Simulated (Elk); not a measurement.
Sr: equation of state with LDA

Crystal: Sr.

```
Sr
1.0
     0.00000    3.04235    3.04235
     3.04235    0.00000    3.04235
     3.04235    3.04235    0.00000
Sr
1
Direct
  0.00000 0.00000 0.00000
```

```yaml
Program: Elk 11.2.3 (patched build)
Task: equation of state
Functional: LDA
Potentials_or_basis: APW+lo converged
rgkmax: 10
k_mesh: 8 × 8 × 8
Occupations: fermi-dirac, width 0.05 eV
Spin: no spin polarisation
Local_orbitals_added_to_the_species_files: "[\"Sr d\"]"
Muffin-tin_radii: Sr 2.6 bohr
gmaxvr: 20
lmaxapw: 10
lmaxo: 8
nrmtscf: 1.5
nxlo: 2
lorbcnd: yes
nempty: 8
epspot: 1e-06
epsengy: 1e-05
maxscl: 120
tforce: yes
```

```yaml
Equilibrium_volume: "48.55 Å³/atom (rough: see the caveat)"
Bulk_modulus: 14.2 GPa (rough)
```

Energy against volume, from the lowest point:
```
volume (Å³/atom)  energy (meV/atom)
          52.940               0.00
          54.067               8.11
          55.193              17.60
          56.319              28.32
          57.446              40.14
          58.572              52.96
          59.698              66.68
```

All runs of the series together: 88 s on 4 threads of Arm Neoverse V1, on a shared host.

Caveat: the minimum lies near or beyond the end of the volumes run.
